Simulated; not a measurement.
Zone-centre phonons of Cu3Pd at 25 GPa: input and output

Level of theory: DFT PBEsol, scalar-relativistic, plane waves, PAW.

Launched with:
```bash
dft run input.yaml --threads 1 --pin off --max-ram 3072MiB --backend cpu --events-out ev --progress --plain --runs-dir out
```

Input (bare energies are in eV):
```yaml
crystal:
  lattice:
    - [3.5264271358, 0.0, 0.0]
    - [0.0, 3.5264271358, 0.0]
    - [0.0, 0.0, 3.5264271358]
  atoms:
    - { symbol: Cu, position: [0.0, 0.5, 0.5] }
    - { symbol: Cu, position: [0.5, 0.0, 0.5] }
    - { symbol: Cu, position: [0.5, 0.5, 0.0] }
    - { symbol: Pd, position: [0.0, 0.0, 0.0] }
basis:
  ecutwfc: 420
kpoints:
  mp_grid: { grid: [12, 12, 12] }
hamiltonian:
  xc: pbesol
scf:
  occupations: { method: fermi_dirac, width: 0.15 }
output:
  eigenvalues: true
phonons:
  method: dfpt
  eigenvectors: true
```

Results section of the output:
```
--- Phonons (Γ-DFPT): 3 representative perturbations + reference, on 343 of 1728 k-points (Σ response iterations 11) ---
  k mesh reduced under 8 symmetry operations, with k and −k counted as one. Each operation leaves every solved displacement unchanged or reverses it
  ASR residual: 9.394e-4 → 0.000e0 eV/Å²; symmetrization residual: 7.847e-6 eV/Å²
  ASR residual per site (eV/Å²): 4.44e-4 4.44e-4 4.44e-4 9.39e-4
  Γ frequencies (cm⁻¹): 0.00 0.00 0.00 186.65 186.65 186.65 228.29 228.29 228.29 315.50 315.50 315.50
  non-analytic LO–TO correction: not included (Born effective charges unavailable; polar crystals: no LO–TO splitting at Γ)
```

It took 6.5 min on 1 thread of Arm Neoverse V1, on a shared host, peak memory 2 GiB.

In a metal, frequencies and elastic constants depend on the k mesh and the smearing, soft modes and shear constants most. Other phases may be more stable at this pressure.